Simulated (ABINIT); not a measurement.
NbB2:

```xyz
3
Lattice="3.0860 0.0000 0.0000 -1.5430 2.6726 0.0000 0.0000 0.0000 3.3060" Properties=species:S:1:pos:R:3 pbc="T T T"
Nb    0.0000    0.0000    0.0000
B     1.5430    0.8909    1.6530
B     0.0000    1.7817    1.6530
```

Base run:

- Program: ABINIT 10.8.3 (patched build)
- Functional: LDA
- Potentials or basis: JTH PAW PBE v2.0
- Cutoff: 517 eV
- k mesh: 10 × 10 × 8
- Occupations: fermi-dirac, width 0.05 eV
- Spin: no spin polarisation

Its results: band gap on the k mesh none (metal or under the smearing width); pressure -5.0 GPa.

Task: After a change of settings the same cell gave: band gap on the k mesh none (metal or under the smearing width); pressure -1.1 GPa. Which change was it?
A. functional from LDA to AM05
B. functional from LDA to r2SCAN
C. functional from LDA to PBEsol
D. functional from LDA to SCAN

Result: A.

AM05 binds less tightly than LDA, so the same cell stands under more pressure.

Caveats: the PAW data sets were made with another functional, which shifts forces and pressure a little; the atomic spheres overlap.

Timing: 7 timed runs behind this (inputs of 3 atoms) took 32 s to 4.4 min of wall time each (median 41 s), on one thread of Arm Neoverse V1. Of these: LDA band structure, 32 s; SCAN band structure, 1.9 min. Launch command: `abinit run.abi > log 2>&1`. This isn't a like-for-like benchmark. The hosts were shared with other jobs, which can slow a run.
